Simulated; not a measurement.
A 4-atom cell of CaAlSiH (P3m1) from a materials database, relaxed with r2SCAN, was run under altered settings. All numbers are computed, without spin polarisation but where a row says otherwise.

```
Ca Al Si H
1.0
     4.12785    0.00000    0.00000
    -2.06392    3.57482    0.00000
     0.00000    0.00000    4.72417
Ca Al Si H
1 1 1 1
Direct
  0.00000 0.00000 0.99794
  0.66667 0.33333 0.45568
  0.33333 0.66667 0.56421
  0.66667 0.33333 0.08887
```

The base run's other keys:
```yaml
kpoints:
  mp_grid: { grid: [6, 6, 4] }
hamiltonian:
  xc: pbe
scf:
  occupations: { method: fixed }
  n_extra_bands: 5
```

It takes 6 iterations with 1347 plane waves at 420 eV and 24 k points, and leaves a mean stress of +0.51 GPa. The gap over this mesh is 0.405 eV. It ran on 4 threads of Arm Neoverse N1, with other jobs on the host.

Outcomes, with energy and stress as changes against the base:
```csv
setting,outcome,ΔF (meV/atom),Δ mean stress (GPa),gap on the mesh (eV),iterations,wall time
basis.ecutwfc: 250,"converged, warned",+99,+0.39,0.413,6,0.86 s
basis.ecutwfc: 350,"converged, warned",+5.0,+0.04,0.404,6,1.2 s
scf.mixing.ndim: 2,converged,0.0,0.00,0.405,7,1.4 s
basis.ecutwfc: 750,converged,-0.7,0.00,0.405,6,2.6 s
scf.convergence.dr2_threshold: 0.0001,"converged, warned",0.0,0.0,0.405,6,1.3 s
scf.occupations: fermi_dirac 0.2,converged,-2.3,+0.02,0.414,8,1.4 s
scf.occupations: gaussian 0.2,converged,-0.1,0.00,0.406,7,1.3 s
basis.ecutwfc: 200,"converged, warned",+491,+1.82,0.444,7,0.77 s
scf.n_extra_bands: 24,converged,0.0,0.00,0.405,7,2.1 s
"kpoints.mp_grid.grid: [4, 4, 4]",converged,+18.4,+0.03,0.399,6,0.92 s
hamiltonian.xc: pbesol,converged,–,-1.72,0.321,6,1.4 s
hamiltonian.xc: hse6,refused,–,–,–,–,0.03 s
```
A dash marks a value that wasn't obtained or can't be compared. Stress is positive in compression. The base took 1.3 s.

- basis.ecutwfc: 250. 601 plane waves in place of 1347. The free energy moves by +99 meV an atom, the mean stress by +0.39 GPa and the gap on the mesh by +0.008 eV (to 0.413). The basis is too small: these are errors of the cutoff. Warned: cutoff below recommended.
- basis.ecutwfc: 350. 1035 plane waves in place of 1347. The free energy moves by +5.0 meV an atom, the mean stress by +0.04 GPa and the gap on the mesh by -0.001 eV (to 0.404). The basis is too small: these are errors of the cutoff. Warned: cutoff below recommended.
- scf.convergence.dr2_threshold: 0.0001. It converges in 6 iterations, as the base does. Even so loose a threshold leaves the results unchanged here, which can't be counted on. Warned: force scf threshold loose, stress scf threshold loose.
- basis.ecutwfc: 200. 443 plane waves in place of 1347. The free energy moves by +491 meV an atom, the mean stress by +1.82 GPa and the gap on the mesh by +0.039 eV (to 0.444). The basis is too small: these are errors of the cutoff. Warned: cutoff below recommended.
- kpoints.mp_grid.grid: [4, 4, 4]. The free energy moves by +18.4 meV an atom, the mean stress by +0.03 GPa (single components by up to 0.4) and the gap on the mesh by -0.005 eV (to 0.399). The mesh is too coarse.
- hamiltonian.xc: pbesol. The mean stress moves by -1.72 GPa and the gap on the mesh by -0.084 eV (to 0.321). It's another functional on the same cell, so totals aren't comparable.
- hamiltonian.xc: hse6. The input is refused before any iteration. Error: YAML parse error: line 14 column 7: hamiltonian.xc: unknown variant `hse6`, expected one of […]

Within 1 meV an atom, 0.1 GPa and 0.005 eV of the base stay: scf.mixing.ndim: 2; basis.ecutwfc: 750; scf.convergence.dr2_threshold: 0.0001; scf.occupations: gaussian 0.2; scf.n_extra_bands: 24.
